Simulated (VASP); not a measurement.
Runs of VASP 6.6.1 on YSb. It takes space group Fm-3m (No. 225, cubic). The conventional cell has a = 6.190 Å, b = 6.190 Å, c = 6.190 Å, α = 90.00°, β = 90.00°, γ = 90.00°. Sb (site symmetry m-3m) has 6 Y at 3.10 Å as nearest neighbours. Y (site symmetry m-3m) has 6 Sb at 3.10 Å as nearest neighbours. 

```tsv
task	level	spin	cell	k mesh	cutoff (eV)	gap on the mesh (eV)	pressure (GPa)	relaxed volume (Å³/atom)
relaxation of cell and atoms	BLYP	off	relaxed	8 × 8 × 8	600	none	0.0	31.53
band structure	RPBE	off	as given	8 × 8 × 8	520	-	(a)	-
band structure	PW91	off	as given	8 × 8 × 8	520	-	0.5	-
relaxation of cell and atoms	PW91	off	relaxed	8 × 8 × 8	600	none	0.0	29.90
relaxation of cell and atoms	AM05	off	relaxed	8 × 8 × 8	600	none	0.0	28.69
relaxation of cell and atoms	revPBE	off	relaxed	8 × 8 × 8	600	none	0.0	(b)
relaxation of cell and atoms	RPBE	off	relaxed	8 × 8 × 8	600	none	0.0	30.70
```

Alike in all rows: potentials or basis VASP PAW PBE potentials, release 64 (Sb, Y_sv); smearing fermi-dirac 0.05 eV.

**Question.** Estimate the missing entries.

**Answer.** (a) 2.1; (b) 30.48.

Caveats: the PAW data sets were made with another functional, which shifts forces and pressure a little; spin-orbit coupling is left out, which moves the levels of the heavy elements (some runs).

A k mesh can miss the band edges, and the runs leave out spin-orbit coupling on Sb, Y.

A gap of «none» marks a metal or a gap under the smearing width.

Runs at the PBE level aren't shown here.

Wall time of the runs with 2 atoms in the input: revPBE cell relaxation, 50 s; RPBE cell relaxation, 53 s; PW91 band structure, 64 s; RPBE band structure, 80 s; AM05 cell relaxation, 93 s; PW91 cell relaxation, 2.8 min; BLYP cell relaxation, 3.2 min. They ran on one MPI rank of AMD EPYC 9R45 (Zen 5) or Intel Xeon Platinum 8259CL (Skylake/Cascade Lake). The times give a sense of scale, and aren't a controlled comparison. The hosts were shared with other jobs.
